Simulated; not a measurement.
## Li₂H₆PtO₆: do the settings matter for the field gradients?

Cell: a computed structure from the Materials Project (it need not be an observed phase), atoms as given.

Space group P-3 (No. 147); a = 5.5047, c = 4.8248 Å, γ = 120.00°.

| site | Wyckoff | site symmetry | x | y | z |
| --- | --- | --- | --- | --- | --- |
| Li | 2d | 3.. | 0.3333 | 0.6667 | 0.9440 |
| H | 6g | 1 | 0.6538 | 0.7757 | 0.3852 |
| Pt | 1a | -3.. | 0.0000 | 0.0000 | 0.0000 |
| O | 6g | 1 | 0.6879 | 0.6872 | 0.2258 |

One atom of each set is listed.

Reference run. Computed with an electronic-structure code: DFT, PBE, plane waves and PAW, scalar-relativistic, 420 eV cutoff, Γ-centred 5×5×5 k-points, Fermi–Dirac smearing 0.02 eV.

Task: The input is changed as follows: `basis.ecutwfc`: not typed → 450 eV; `hamiltonian.hubbard`: not typed → {sites: [{species: Pt, l: d, u_eff: 8.0}], double_counting: fll}. What happens to V_zz (10²¹ V/m²) and η?

Result: 

```json
{"site": "Li", "V_zz reference": "0.047", "η reference": "0.00", "V_zz changed": "0.046", "η changed": "0.00"}
{"site": "H", "V_zz reference": "3.91", "η reference": "0.08", "V_zz changed": "3.89", "η changed": "0.08"}
{"site": "Pt", "V_zz reference": "1.27", "η reference": "0.00", "V_zz changed": "1.18", "η changed": "0.00"}
{"site": "O", "V_zz reference": "-13.32", "η reference": "0.72", "V_zz changed": "-13.44", "η changed": "0.71"}
```

The largest change of V_zz is on O, from -13.32 to -13.44. In per cent, |V_zz| changes by 0 on H, -7 on Pt, +1 on O (all sites that start above 0.5). SCF iterations: 7 and 9.

On the reference run: Spin–orbit coupling is left out, which by the program's warning shifts gradients at and beside heavy atoms such as Pt by some per cent, and by up to a factor of two.

Cost: of two timed runs behind this (inputs of 15 atoms), the shorter took 17 s of wall time and the longer 20 s, on one thread of AMD EPYC 7R43 (Zen 3). Launch command: `dft run input.yaml --threads 1 --pin off --max-ram 2560MiB --backend cpu --events-out ev --progress --plain --runs-dir out`. The hosts were shared with other jobs. The program was a development build.
